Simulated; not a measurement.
# SnAs: a shear that moves c along a

An exercise on one series of results from a longer session: the logs are not shown, and one member is left open.

The COD entry's cell or inner coordinates are ideal or old and differ from later refinements, so a difference from it is no clean test against experiment.

Program: an electronic-structure code. Level of theory: DFT r2SCAN, scalar-relativistic, plane waves, PAW. These are calculated values, not measurements.

2 further runs of the same task are left out: 2 set aside as unsound or not needed.

### The structure to begin with

The structure is cubic, space group Fm-3m (No. 225). The conventional cell has a = 5.749 Å, b = 5.749 Å, c = 5.749 Å, α = 90.00°, β = 90.00°, γ = 90.00°. Around Sn (site symmetry m-3m) lie 6 As at 2.87 Å. As (site symmetry m-3m) is surrounded by 6 Sn at 2.87 Å.

Coordinates:

```
CELL_PARAMETERS angstrom
2.87426 2.87426 0.00000
-2.87426 2.87426 0.00000
0.00000 0.00000 5.74852
ATOMIC_POSITIONS crystal
Sn 0.00000 0.00000 0.00000
Sn 0.50000 0.50000 0.50000
As 0.50000 0.50000 0.00000
As 0.00000 0.00000 0.50000
```

Set-up of the first run:

input.yaml reads:

```yaml
crystal:
  lattice:
    - [2.8742580768, 2.8742580768, 0.0]
    - [-2.8742580768, 2.8742580768, 0.0]
    - [0.0, 0.0, 5.7485161536]
  atoms:
    - { symbol: Sn, position: [0.0, 0.0, 0.0] }
    - { symbol: Sn, position: [0.5, 0.5, 0.5] }
    - { symbol: As, position: [0.5, 0.5, 0.0] }
    - { symbol: As, position: [0.0, 0.0, 0.5] }
basis:
  ecutwfc: 500
kpoints:
  mp_grid: { grid: [14, 14, 10] }
hamiltonian:
  xc: r2scan
scf:
  occupations: { method: gaussian, width: 0.1 }
output:
  forces: true
  stress: true
  eigenvalues: true
```

Started as:

```sh
dft run input.yaml --threads 1 --pin off --max-ram 2560MiB --backend cpu --events-out ev --progress --plain --runs-dir out
```

Steps of the session up to this table: Zero strain; At +1.5 %; At +3.0 %; Strain +4.5 %; Strain +6.0 %; The cell strained by +9.0 %.

One table of the session follows, with a row left open; its other results are not shown here.

Lengths are those of the vectors of the cell that was run; stresses in GPa:

| strain (%) | ΔE (meV/atom) |
| --- | --- |
| +0.0 | 0.0 |
| +1.5 | 0.6 |
| +3.0 | 2.3 |
| +4.5 | 5.1 |
| +6.0 | ? |
| +9.0 | 20.1 |

**Question.** Estimate the row for strain (%) = +6.0.

Worked estimate for «ΔE (meV/atom)». A straight line through the neighbours (4.5, 5.1) and (9.0, 20.1) gives 5.1 + (20.1 − 5.1) × (6.0 − 4.5) / (9.0 − 4.5) = 10.1; a parabola fitted to 3 rows on both sides gives 9.0.

**Answer.** ΔE (meV/atom): 9.0. In «ΔE (meV/atom)» the line misses by +1.1 and the parabola by 0.0.

ΔE is over the unstrained cell. Stress in GPa, positive in compression, on the Cartesian axes of the input. 

Cost: 6 of the runs behind this (r2SCAN single point; inputs of 4 atoms) took 66 s to 3 min of wall time each (median 2.9 min), on one thread of Arm Neoverse V2. The hosts were shared, and the program was a development build.
